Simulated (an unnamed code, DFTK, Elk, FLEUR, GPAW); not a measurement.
**Equation of state of LiCl under PBEsol**

```
Cl Li
1.0
     0.00000    2.56477    2.56477
     2.56477    0.00000    2.56477
     2.56477    2.56477    0.00000
Cl Li
1 1
Direct
  0.50000 0.50000 0.50000
  0.00000 0.00000 0.00000
```

The cell was scaled at fixed shape and fractions and run with the unnamed code, all-electron LAPW, scalar-relativistic; PBEsol, k mesh 9 × 9 × 9 on the cell of 2 atoms, fermi-dirac occupations of 0.05 eV, no spin polarisation, no spin-orbit coupling. Energies are those that the program minimises, any entropy of the smearing included.

```csv
V (Å³/atom),energy over the lowest row (meV/atom)
15.8589,0.940
16.1963,0.000
16.5337,?
16.8712,2.617
17.2086,5.863
17.5460,10.227
17.8834,15.581
```

Task: Fit the third-order Birch-Murnaghan form, give V0, B0 and B′, and predict the energy left open.

Result: With y = (V0/V)^(2/3), E = E0 + (9 V0 B0/16) [(y - 1)³ B′ + (y - 1)² (6 - 4y)]. Least squares through the rows shown give V0 = 16.2257 Å³/atom, E0 = -0.006 meV, B0 = 35.11 GPa (1 eV/Å³ = 160.218 GPa) and B′ = 4.37, with a largest miss of 0.003 meV. At V = 16.5337 the form with these constants gives 0.613 meV; the run gave 0.613 meV an atom. Other set-ups at this level, from all their volumes (Å³/atom, GPa): DFTK, PseudoDojo SR PBEsol 0.4.1 standard (PBEsol): V0 16.225, B0 35.13; Elk, all-electron APW+lo, large basis: V0 16.228, B0 35.04; FLEUR, all-electron, FLAPW: V0 16.225, B0 35.06; GPAW, PAW data sets generated for this functional: V0 16.287, B0 34.96. Measured volume: 16.97 Å³/atom at 298.15 K (a printed reference work), so the fit lies -4.4 % from it. The runs are for a static lattice.

Wall-clock times with 2 atoms in the input, where recorded: PBEsol equation of state in the unnamed code, 21 s on one thread, on Arm Neoverse V2 or Intel Xeon 6975P-C (Granite Rapids). The hosts were shared, so the times are rough. The unnamed code was a development build.
